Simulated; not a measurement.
# SnAu (Yuanjiangite) (P6_3/mmc): a series of runs

The runs below take SnAu (Yuanjiangite) through relaxation of cell and atoms, single point, with BLYP+D4, PBE.

Everything below comes from runs of the program. Logs are shortened: lines on timing, memory, paths and dates and some standing lists are left out, and cuts for length are marked.

## Step 1: The crystal as given

The structure is hexagonal, space group P6_3/mmc (No. 194). Conventional cell: a = 4.314 Å, b = 4.314 Å, c = 5.512 Å, α = 90.00°, β = 90.00°, γ = 120.00°. Au (site symmetry -3m) is surrounded by 2 Au at 2.76 Å and 6 Sn at 2.85 Å. Sn (site symmetry -6m2) has 6 Au at 2.85 Å as nearest neighbours.

## Step 2: Relaxation of cell and atoms, BLYP+D4

File input.yaml:

```yaml
crystal:
  lattice:
    - [4.314, 0.0, 0.0]
    - [-2.157, 3.7360335919, 0.0]
    - [0.0, 0.0, 5.512]
  atoms:
    - { symbol: Au, position: [0.0, 0.0, 0.5] }
    - { symbol: Au, position: [0.0, 0.0, 0.0] }
    - { symbol: Sn, position: [0.6666666667, 0.3333333333, 0.75] }
    - { symbol: Sn, position: [0.3333333333, 0.6666666667, 0.25] }
hamiltonian:
  xc: blyp
  pseudopotentials: { kind: paw }
  dispersion: d4
kpoints:
  mp_grid: { grid: [7, 7, 5] }
scf:
  occupations: { method: fermi_dirac, width: 0.05 }
output:
  forces: true
  stress: true
relax:
  f_tol: 0.01
  max_steps: 40
  cell: { stress_tol: 0.05 }
```

Potentials or basis: built-in PAW.

Launch:

```
> dft run input.yaml --threads 2 --pin off --max-ram 5632MiB --backend cpu --events-out ev --progress --plain --runs-dir out
```

The log of the run:

```text
Warning: RAYON_NUM_THREADS=2 ignored (pool sized by the plan → 2); use --threads N
Engine: dft, x86_64-unknown-linux-gnu
Pseudopotentials: kind: paw
Pseudopotential: Au, paw, valence charge 19, recommended cutoff 420 eV (normal), Au.paw
Pseudopotential: Sn, paw, valence charge 14, recommended cutoff 420 eV (normal), Sn.paw
Functional definition: BLYP
  parameter beta = 0.0042
  parameter a = 0.04918
  parameter b = 0.132
  parameter c = 0.2533
  parameter d = 0.349
  exchange = b88_x(beta = beta)
  correlation = lyp_c(a = a, b = b, c = c, d = d)
Crystal: 4 atoms, lattice volume = 88.838 Å³
Basis set: ecut = 420 eV, 1753 PW (Γ), exchange–correlation on 60×60×80 points (8 copies of the dense FFT grid, shifted against one another)
Bands: 40, of which v1, the nominal top of the filled ones, is band 33 counted from 1 (32 counted from 0)
Symmetry: 24 space group operations
Space group: P63/mmc (ITA 194), of the structure as read, at distance tolerance 4.5e-5 Å
k-points: 24 of 245
Non-local potential: Au, projectors of the file, l = 0: 3, l = 1: 2, l = 2: 2, l = 3: 1
Non-local potential: Sn, projectors of the file, l = 0: 2, l = 1: 2, l = 2: 2, l = 3: 2
PAW form: soft (Blöchl's): semilocal exchange-correlation on the pseudo side does not see the compensation charge
PAW frozen core: Au, regenerated for the run's functional, and the local potential with it (the file was generated under x = pbe(κ = 0.804, μ = 0.2195149727645171), c = pbe(β = 0.06672455060314922))
PAW frozen core: Sn, regenerated for the run's functional, and the local potential with it (the file was generated under x = pbe(κ = 0.804, μ = 0.2195149727645171), c = pbe(β = 0.06672455060314922))
PAW one-centre angular grid: Au, 590 points (default); XC on 64 Gauss nodes
PAW one-centre angular grid: Sn, 590 points (default); XC on 64 Gauss nodes
Initial density: superposition of atomic densities (neutral atoms: chi_scale 0, normalization atom), corrected by the library's trained network
Initial wavefunctions: pseudopotential atomic-orbital guess
Functional: x = b88, c = lyp
SCF iter   1: F=—  HF=-38437.328243 eV  |F-HF|=—  |Δ(HF+E_count)|=         —  Δρ=7.62e-3  dr2=4.36e-2  ethr=1.77e-3  ⟨swp⟩=6.9  Hψ=3943  notcnv=0  defer=6
preconditioner: auto → LDOS  [metal: Δε(μ)=0.029 eV  Ē_g=15.905 eV  σ=0.050 eV  W_gap=0.15  n_scr=22 (ndim 8)  ℏωp=27.9 eV  f_vac=0.022  D(μ)=2.64/eV (n_scr^D=22)  β→1.0]
SCF iter   2: F=—  HF=-38437.321619 eV  |F-HF|=—  |Δ(HF+E_count)|=   6.62e-3  Δρ=2.65e-3  dr2=4.83e-3  ethr=6.60e-5  ⟨swp⟩=2.0  Hψ=1617  notcnv=0  defer=45
SCF iter   3: F=—  HF=-38437.321494 eV  |F-HF|=—  |Δ(HF+E_count)|=   1.25e-4  Δρ=1.45e-3  dr2=1.67e-3  ethr=7.31e-6  ⟨swp⟩=2.0  Hψ=1763  notcnv=0  defer=45
SCF iter   4: F=—  HF=-38437.321067 eV  |F-HF|=—  |Δ(HF+E_count)|=   4.27e-4  Δρ=2.52e-4  dr2=4.65e-5  ethr=2.54e-6  ⟨swp⟩=2.0  Hψ=1277  notcnv=0  defer=45
SCF iter   5: F=—  HF=-38437.321071 eV  |F-HF|=—  |Δ(HF+E_count)|=   4.23e-6  Δρ=5.30e-5  dr2=3.34e-6  ethr=7.05e-8  ⟨swp⟩=2.1  Hψ=1529  notcnv=0  defer=45
SCF iter   6: F=—  HF=-38437.321070 eV  |F-HF|=—  |Δ(HF+E_count)|=   1.15e-6  Δρ=1.44e-5  dr2=1.95e-7  ethr=5.06e-9  ⟨swp⟩=2.0  Hψ=1512  notcnv=0  defer=45
SCF iter   7: F=-38437.321070 eV  HF=-38437.321070 eV  |F-HF|=1.27e-8  |Δ(HF+E_count)|=   5.69e-8  Δρ=3.63e-6  dr2=1.57e-8  ethr=1.52e-10  ⟨swp⟩=4.7  Hψ=3058  notcnv=0
SCF 1 converged in 7 iterations: F = -38437.321070 eV  dr2 = 1.57e-8
relax step   1: F+E_penalty+E_count = -38437.32107032 eV  Δ(F+E_penalty+E_count) = +0.000e0 eV  max|allowed force component| = 1.064e-16 eV/Å  Δτ_max = 0.0000 Å  P = +6.648 GPa  Ω = 88.838 Å³  (7 SCF iters, dr2 threshold 1.00e-7 eV, accepted)
Crystal: 4 atoms, lattice volume = 98.902 Å³
Basis set: ecut = 420 eV, 1969 PW (Γ), exchange–correlation on 60×60×80 points (8 copies of the dense FFT grid, shifted against one another)
Initial density: handed on by an earlier stage of this run
Initial wavefunctions: those handed on with the density
iter 1 solved again at ethr=4.17e-4 eV; its pass at ethr=3.10e-3 eV (dr2=2.76e-1 eV) is discarded
SCF iter   1: F=—  HF=-38437.505372 eV  |F-HF|=—  |Δ(HF+E_count)|=         —  Δρ=1.21e-2  dr2=2.77e-1  ethr=4.17e-4  ⟨swp⟩=1.5  Hψ=5437  notcnv=0
preconditioner: auto → LDOS  [metal: Δε(μ)=0.036 eV  Ē_g=15.263 eV  σ=0.050 eV  W_gap=0.18  n_scr=22 (ndim 8)  ℏωp=26.4 eV  f_vac=0.043  D(μ)=1.73/eV (n_scr^D=8)  β→1.0]
SCF iter   2: F=—  HF=-38437.456102 eV  |F-HF|=—  |Δ(HF+E_count)|=   4.93e-2  Δρ=9.46e-3  dr2=9.38e-2  ethr=4.17e-4  ⟨swp⟩=2.9  Hψ=1559  notcnv=0
SCF iter   3: F=—  HF=-38437.435270 eV  |F-HF|=—  |Δ(HF+E_count)|=   2.08e-2  Δρ=1.94e-3  dr2=4.69e-3  ethr=1.42e-4  ⟨swp⟩=2.0  Hψ=1768  notcnv=0  defer=38
SCF iter   4: F=—  HF=-38437.434130 eV  |F-HF|=—  |Δ(HF+E_count)|=   1.14e-3  Δρ=2.49e-4  dr2=8.00e-5  ethr=7.11e-6  ⟨swp⟩=2.0  Hψ=1215  notcnv=0  defer=38
SCF iter   5: F=—  HF=-38437.434144 eV  |F-HF|=—  |Δ(HF+E_count)|=   1.39e-5  Δρ=5.91e-5  dr2=2.60e-6  ethr=1.21e-7  ⟨swp⟩=2.0  Hψ=1518  notcnv=0  defer=38
SCF iter   6: F=-38437.434145 eV  HF=-38437.434145 eV  |F-HF|=1.96e-8  |Δ(HF+E_count)|=   4.70e-7  Δρ=1.30e-5  dr2=1.92e-7  ethr=6.06e-10  ⟨swp⟩=5.0  Hψ=3517  notcnv=0
SCF 2 converged in 6 iterations: F = -38437.434145 eV  dr2 = 1.92e-7
relax step   2: F+E_penalty+E_count = -38437.43414461 eV  Δ(F+E_penalty+E_count) = -1.131e-1 eV  max|allowed force component| = 6.361e-17 eV/Å  Δτ_max = 0.0000 Å  P = -2.310 GPa  Ω = 98.902 Å³  energy of the carried Pulay correction = -3.118e-3 eV  (6 SCF iters, dr2 threshold 4.00e-7 eV, accepted)
Crystal: 4 atoms, lattice volume = 96.045 Å³
Basis set: ecut = 420 eV, 1861 PW (Γ), exchange–correlation on 60×60×80 points (8 copies of the dense FFT grid, shifted against one another)
iter 1 solved again at ethr=2.94e-5 eV; its pass at ethr=3.10e-3 eV (dr2=1.94e-2 eV) is discarded
SCF iter   1: F=—  HF=-38437.464178 eV  |F-HF|=—  |Δ(HF+E_count)|=         —  Δρ=3.27e-3  dr2=1.95e-2  ethr=2.94e-5  ⟨swp⟩=1.5  Hψ=4777  notcnv=0
preconditioner: auto → LDOS  [metal: Δε(μ)=0.031 eV  Ē_g=15.383 eV  σ=0.050 eV  W_gap=0.15  n_scr=22 (ndim 8)  ℏωp=26.8 eV  f_vac=0.034  D(μ)=1.79/eV (n_scr^D=8)  β→1.0]
SCF iter   2: F=—  HF=-38437.460337 eV  |F-HF|=—  |Δ(HF+E_count)|=   3.84e-3  Δρ=2.22e-3  dr2=4.61e-3  ethr=2.94e-5  ⟨swp⟩=2.0  Hψ=1442  notcnv=0
SCF iter   3: F=—  HF=-38437.459280 eV  |F-HF|=—  |Δ(HF+E_count)|=   1.06e-3  Δρ=5.04e-4  dr2=2.83e-4  ethr=6.98e-6  ⟨swp⟩=2.0  Hψ=1697  notcnv=0
SCF iter   4: F=—  HF=-38437.459248 eV  |F-HF|=—  |Δ(HF+E_count)|=   3.20e-5  Δρ=7.02e-5  dr2=6.24e-6  ethr=4.28e-7  ⟨swp⟩=2.0  Hψ=1242  notcnv=0
SCF iter   5: F=-38437.459247 eV  HF=-38437.459247 eV  |F-HF|=1.22e-7  |Δ(HF+E_count)|=   1.36e-7  Δρ=2.00e-5  dr2=2.59e-7  ethr=6.06e-10  ⟨swp⟩=4.0  Hψ=4252  notcnv=0
SCF 3 converged in 5 iterations: F = -38437.459247 eV  dr2 = 2.59e-7
relax step   3: F+E_penalty+E_count = -38437.45924732 eV  Δ(F+E_penalty+E_count) = -2.510e-2 eV  max|allowed force component| = 1.156e-17 eV/Å  Δτ_max = 0.0000 Å  P = -0.352 GPa  Ω = 96.045 Å³  energy of the carried Pulay correction = -2.275e-3 eV  (5 SCF iters, dr2 threshold 4.00e-7 eV, accepted)
Crystal: 4 atoms, lattice volume = 95.583 Å³
iter 1 solved again at ethr=5.50e-7 eV; its pass at ethr=3.10e-3 eV (dr2=3.63e-4 eV) is discarded
SCF iter   1: F=—  HF=-38437.460037 eV  |F-HF|=—  |Δ(HF+E_count)|=         —  Δρ=5.46e-4  dr2=5.34e-4  ethr=5.50e-7  ⟨swp⟩=2.0  Hψ=4341  notcnv=0
preconditioner: auto → LDOS  [metal: Δε(μ)=0.043 eV  Ē_g=15.416 eV  σ=0.050 eV  W_gap=0.21  n_scr=22 (ndim 8)  ℏωp=26.9 eV  f_vac=0.035  D(μ)=1.79/eV (n_scr^D=8)  β→1.0]
SCF iter   2: F=—  HF=-38437.459933 eV  |F-HF|=—  |Δ(HF+E_count)|=   1.04e-4  Δρ=3.84e-4  dr2=1.35e-4  ethr=5.50e-7  ⟨swp⟩=2.0  Hψ=1373  notcnv=0
SCF iter   3: F=—  HF=-38437.459923 eV  |F-HF|=—  |Δ(HF+E_count)|=   1.00e-5  Δρ=9.13e-5  dr2=9.19e-6  ethr=2.04e-7  ⟨swp⟩=2.0  Hψ=1698  notcnv=0
SCF iter   4: F=-38437.459921 eV  HF=-38437.459921 eV  |F-HF|=1.33e-7  |Δ(HF+E_count)|=   2.23e-6  Δρ=1.33e-5  dr2=2.27e-7  ethr=5.17e-10  ⟨swp⟩=3.9  Hψ=4072  notcnv=0
SCF 4 converged in 4 iterations: F = -38437.459921 eV  dr2 = 2.27e-7
relax step   4: F+E_penalty+E_count = -38437.45992074 eV  Δ(F+E_penalty+E_count) = -6.734e-4 eV  max|allowed force component| = 1.191e-16 eV/Å  Δτ_max = 0.0000 Å  P = -0.006 GPa  Ω = 95.583 Å³  energy of the carried Pulay correction = -2.137e-3 eV  (4 SCF iters, dr2 threshold 3.41e-7 eV, accepted)
Initial wavefunctions: pseudopotential atomic-orbital guess (no wavefunctions were taken with the density)
iter 1 solved again at ethr=5.71e-8 eV; its pass at ethr=3.10e-3 eV (dr2=3.77e-5 eV) is discarded
SCF iter   1: F=—  HF=-38437.459198 eV  |F-HF|=—  |Δ(HF+E_count)|=         —  Δρ=3.67e-4  dr2=4.63e-6  ethr=5.71e-8  ⟨swp⟩=4.5  Hψ=6722  notcnv=0
preconditioner: auto → LDOS  [metal: Δε(μ)=0.043 eV  Ē_g=15.417 eV  σ=0.050 eV  W_gap=0.21  n_scr=22 (ndim 8)  ℏωp=26.9 eV  f_vac=0.035  D(μ)=1.79/eV (n_scr^D=8)  β→1.0]
SCF iter   2: F=—  HF=-38437.461950 eV  |F-HF|=—  |Δ(HF+E_count)|=   2.75e-3  Δρ=3.57e-5  dr2=8.41e-7  ethr=7.01e-9  ⟨swp⟩=2.0  Hψ=1749  notcnv=0
SCF iter   3: F=—  HF=-38437.461949 eV  |F-HF|=—  |Δ(HF+E_count)|=   7.16e-7  Δρ=1.79e-5  dr2=2.67e-7  ethr=1.27e-9  ⟨swp⟩=2.0  Hψ=1748  notcnv=0
SCF iter   4: F=—  HF=-38437.461950 eV  |F-HF|=—  |Δ(HF+E_count)|=   4.11e-7  Δρ=5.87e-6  dr2=2.73e-8  ethr=4.05e-10  ⟨swp⟩=2.2  Hψ=1317  notcnv=0
SCF iter   5: F=—  HF=-38437.461950 eV  |F-HF|=—  |Δ(HF+E_count)|=   2.14e-8  Δρ=8.63e-7  dr2=6.50e-10  ethr=4.14e-11  ⟨swp⟩=2.4  Hψ=1798  notcnv=0
SCF iter   6: F=-38437.461950 eV  HF=-38437.461950 eV  |F-HF|=0.00e0  |Δ(HF+E_count)|=  5.31e-10  Δρ=9.51e-8  dr2=6.91e-12  ethr=1.00e-12  ⟨swp⟩=3.9  Hψ=4076  notcnv=0
SCF 5 converged in 6 iterations: F = -38437.461950 eV  dr2 = 6.91e-12
relax step   5: F+E_penalty+E_count = -38437.46194968 eV  Δ(F+E_penalty+E_count) = -2.029e-3 eV  max|allowed force component| = 9.946e-17 eV/Å  Δτ_max = 0.0000 Å  P = -0.013 GPa  Ω = 95.583 Å³  stress off target by 2.20e-2 GPa  SCF on the basis re-selected at this cell (its energy is not comparable with the rows above)  (6 SCF iters)
basis re-selected at this cell: Δ(F+E_penalty+E_count) = -2.029e-3 eV, ΔP = -0.007 GPa vs the last step (what re-selecting the basis moved, of the pressure what is left beyond the Pulay correction that the steps carried, after the strain that the cell walked since its last selection, with what the two solves' SCF thresholds leave and, on support functions, any second-order correction that the steps lacked; it is no measure of the basis error at this ecutwfc). This SCF's stress stands 2.20e-2 GPa from its target on what of the cell is left free (relax.cell.stress_tol is 5.00e-2 GPa) and its largest allowed force component is 9.95e-17 eV/Å (relax.f_tol is 1.00e-2 eV/Å): within both
SCF converged after 6 iterations
Free energy (F): -38437.461950 eV
Harris-Foulkes:  -38437.461950 eV  (|F-HF|=0.00e0)
Internal energy: -38437.447941 eV  (E = F + TS)
E sigma→0 (E₀):  -38437.454946 eV
Entropy (-TS):   -0.014008 eV (-3.502 meV/atom)
Fermi energy:    13.708016 eV
--- Per-component energies (eV) ---
  E_band       = -777.182191
  E_kinetic    = 1586.089065
  E_local      = -6528.122812  (includes V_loc(G=0)·N_el)
  E_nonlocal   = 73.481224
  E_hartree    = 3121.124556
  E_xc         = -1211.626073
  E_vxc        = -732.078947  (∫ρ·V_xc dr)
  E_paw        = -27780.479423  (= ΣΔE_a)
  E_vpaw       = -1418.802628  (= ΣTr[D̂ρ^β])
  E_aug_tail   = 0.002675  (compensation charges beyond the density's cutoff)
  E_ewald      = -7694.317453
  E_disp       = -3.631729  (pairwise vdW)
  E_core_change = 0.032030  (= ΣΔE_core)
  E_smearing   = -0.014008  (= −TS)
  E_closure    = 0.000000  (closes the sum)
  Σ components = -38437.461950   (vs F -38437.461950, Δ=0.00e0)
--- Forces (eV/Å), atoms counted from 1 ---
  atom   1  Au    -0.00000000     0.00000000     0.00000000
  atom   2  Au     0.00000000     0.00000000    -0.00000000
  atom   3  Sn     0.00000000     0.00000000     0.00000000
  atom   4  Sn     0.00000000    -0.00000000     0.00000000
  max |Σ_I F_I| component: 9.25e-18 eV/Å
--- Stress (GPa, compression-positive) ---
       -0.021979       0.000000       0.000000
        0.000000      -0.021979       0.000000
        0.000000       0.000000       0.003975
  P = ⅓ Tr σ = -0.0133 GPa (-0.133 kbar)
--- Relaxed structure (4 steps of the walk, 4 accepted, 1 SCFs on fresh bases) ---
  F+E_penalty+E_count = -38437.46194968 eV   max|allowed force component| = 9.946e-17 eV/Å   (the final SCF, on the basis selected at the relaxed cell)
  cell:  # Å, volume = 95.5825 Å³
    - [4.388954306041819, 0.0, 0.0]
    - [-2.1944771530209093, 3.8009459250813165, 3.930474293420825e-18]
    - [0.0, 5.7988703185728415e-18, 5.729620327397275]
  atoms:
    - { symbol: Au, position: [-1.4444474582904269e-34, 0.0, 0.5] }
    - { symbol: Au, position: [-1.0170466803067503e-34, 3.678316130175987e-35, -9.09913382349139e-37] }
    - { symbol: Sn, position: [0.6666666666666667, 0.3333333333333333, 0.7499999999999999] }
    - { symbol: Sn, position: [0.3333333333333333, 0.6666666666666666, 0.25] }
```

Run time: 7.5 s. Hardware: 2 threads of Intel Xeon Platinum 8375C at 2.90GHz (Ice Lake), shared host; peak memory 0.49 GiB.

Results:

```yaml
Free_energy: -38437.4619 eV
Relaxed_volume: 23.90 Å³/atom
Relaxed_cell: a = 4.389 Å, b = 4.389 Å, c = 5.730 Å, α = 90.00°, β = 90.00°, γ = 120.00°
Space_group_after_relaxing_to_0.05_Å: P6_3/mmc (No. 194)
Energy_gained_by_relaxing: 35.2 meV/atom
Ionic_steps: 5
Pressure_after_relaxing: 0.0 GPa
```

Step by step:
```tsv
step	energy change (eV)	largest force (eV/Å)	volume (Å³)
1	0.0000	0.0000	88.84
2	-0.1131	0.0000	98.90
3	-0.1382	0.0000	96.04
4	-0.1389	0.0000	95.58
5	-0.1409	0.0000	95.58
```

Final structure:
```xyz
4
Lattice="4.3890 0.0000 0.0000 -2.1945 3.8009 0.0000 0.0000 0.0000 5.7296" Properties=species:S:1:pos:R:3 pbc="T T T"
Au    0.0000    0.0000    2.8648
Au    0.0000    0.0000    0.0000
Sn    2.1945    1.2670    4.2972
Sn    0.0000    2.5340    1.4324
```

Caveat: the plane-wave basis is chosen anew once the cell has moved, so the energies of steps on either side of that aren't comparable; the PAW data sets come from PBE, with cores solved anew for the run's functional, which leaves a small shift of forces and pressure. Spin-orbit coupling is left out, which matters for the levels of Au.

(Part 1 of 2 ends here.)
